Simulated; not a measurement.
Input and command of a calculation (plane waves; scalar-relativistic PAW potentials unless the input names others):

```yaml
crystal:
  lattice:
    - [1.8803610569, -4.9710922351, 0.0]
    - [1.8803610569, 4.9710922351, 0.0]
    - [0.0, 0.0, 3.7660908972]
  atoms:
    - { symbol: Zr, position: [0.3551168165, 0.6448831835, 0.75] }
    - { symbol: Zr, position: [0.6448831835, 0.3551168165, 0.25] }
    - { symbol: Si, position: [0.0787994458, 0.9212005542, 0.75] }
    - { symbol: Si, position: [0.9212005542, 0.0787994458, 0.25] }
basis:
  ecutwfc: 420
kpoints:
  mp_grid: { grid: [1, 1, 1] }
hamiltonian:
  xc: pbesol
scf:
  occupations: { method: gaussian, width: 0.1 }
  max_iter: 50
output:
  forces: true
  eigenvalues: true
  stress: true
```

```bash
dft run input.yaml --threads 1 --pin off --max-ram 2560MiB --backend cpu --events-out ev --progress --plain --runs-dir out
```

Abridged log:
```
Pseudopotentials: kind: paw
Pseudopotential: Zr, paw, valence charge 12, recommended cutoff 420 eV (normal)
Pseudopotential: Si, paw, valence charge 4, recommended cutoff 420 eV (normal)
Functional definition: PBEsol
Crystal: 4 atoms, lattice volume = 70.407 Å³
Basis set: ecut = 420 eV, 1363 PW (Γ), exchange–correlation on 72×72×54 points (8 copies of the dense FFT grid, shifted against one another)
Bands: 20, of which v1, the nominal top of the filled ones, is band 16 counted from 1 (15 counted from 0)
Symmetry: 8 space group operations
Space group: Cmcm (ITA 63), of the structure as read, at distance tolerance 4.1e-5 Å
k-points: 1
Initial density: superposition of atomic densities (neutral atoms: chi_scale 0, normalization atom), corrected by the library's trained network
Initial wavefunctions: pseudopotential atomic-orbital guess
Functional: x = pbesol(κ = 0.804, μ = 0.12345679), c = pbesol(β = 0.046)
SCF iter   1: F=—  HF=-9497.830122 eV  |F-HF|=—  |Δ(HF+E_count)|=         —  Δρ=5.25e-2  dr2=2.04e0  ethr=1.77e-3  ⟨swp⟩=5.0  Hψ=92  notcnv=0
SCF iter   2: F=—  HF=-9497.453938 eV  |F-HF|=—  |Δ(HF+E_count)|=   3.76e-1  Δρ=3.12e-2  dr2=7.87e-1  ethr=1.77e-3  ⟨swp⟩=2.0  Hψ=35  notcnv=0
SCF iter   3: F=—  HF=-9497.229899 eV  |F-HF|=—  |Δ(HF+E_count)|=   2.24e-1  Δρ=5.44e-3  dr2=1.64e-2  ethr=1.77e-3  ⟨swp⟩=2.0  Hψ=32  notcnv=0
SCF iter   4: F=—  HF=-9497.226899 eV  |F-HF|=—  |Δ(HF+E_count)|=   3.00e-3  Δρ=1.53e-3  dr2=1.87e-3  ethr=5.13e-5  ⟨swp⟩=2.0  Hψ=35  notcnv=0
SCF iter   5: F=—  HF=-9497.226523 eV  |F-HF|=—  |Δ(HF+E_count)|=   3.76e-4  Δρ=4.14e-4  dr2=1.41e-4  ethr=5.84e-6  ⟨swp⟩=2.0  Hψ=28  notcnv=0
SCF iter   6: F=—  HF=-9497.226486 eV  |F-HF|=—  |Δ(HF+E_count)|=   3.72e-5  Δρ=5.89e-5  dr2=2.24e-6  ethr=4.40e-7  ⟨swp⟩=2.0  Hψ=28  notcnv=0
SCF iter   7: F=—  HF=-9497.226494 eV  |F-HF|=—  |Δ(HF+E_count)|=   8.54e-6  Δρ=1.02e-5  dr2=7.06e-8  ethr=3.13e-10  ⟨swp⟩=3.0  Hψ=84  notcnv=0
SCF iter   8: F=-9497.226494 eV  HF=-9497.226494 eV  |F-HF|=6.88e-10  |Δ(HF+E_count)|=   6.87e-9  Δρ=1.65e-6  dr2=1.68e-9  ethr=2.21e-10  ⟨swp⟩=3.0  Hψ=69  notcnv=0
SCF 1 converged in 8 iterations: F = -9497.226494 eV  dr2 = 1.68e-9
SCF converged after 8 iterations
Free energy (F): -9497.226494 eV
Harris-Foulkes:  -9497.226494 eV  (|F-HF|=6.88e-10)
Internal energy: -9497.113688 eV  (E = F + TS)
E sigma→0 (E₀):  -9497.170091 eV
Entropy (-TS):   -0.112806 eV (-28.201 meV/atom)
Fermi energy:    13.801003 eV
--- Forces (eV/Å), atoms counted from 1 ---
  atom   1  Zr     0.00000000    -4.02919932     0.00000000
  atom   2  Zr     0.00000000     4.02919932     0.00000000
  atom   3  Si     0.00000000     5.19150255     0.00000000
  atom   4  Si     0.00000000    -5.19150255     0.00000000
--- Stress (GPa, compression-positive) ---
       12.553925       0.000000       0.000000
        0.000000     -16.815746       0.000000
        0.000000       0.000000      10.516854
  P = ⅓ Tr σ = 2.0850 GPa (20.850 kbar)
```

Find the fault.

The fault is one k-point for a small cell (kpoints.mp_grid.grid: [12, 12, 12] → [1, 1, 1], the first being the value of the sound run). Setting it back cures it. The run converged all the same, with an energy at zero smearing 1.8 eV/atom above the reference's, pressure 2.09 GPa, largest force 5.192 eV/Å, no gap on the mesh, so convergence alone doesn't show that an input is right. A reference run on usual settings, whose relaxation ended at this geometry, converged, and the end of its own relaxation has pressure -3.02 GPa, largest force 0.007 eV/Å, no gap on the mesh (its cell was held, or driven to that pressure on purpose).

Time: 0.73 s on 1 thread of Arm Neoverse V1, on a shared host, peak memory 0.27 GiB.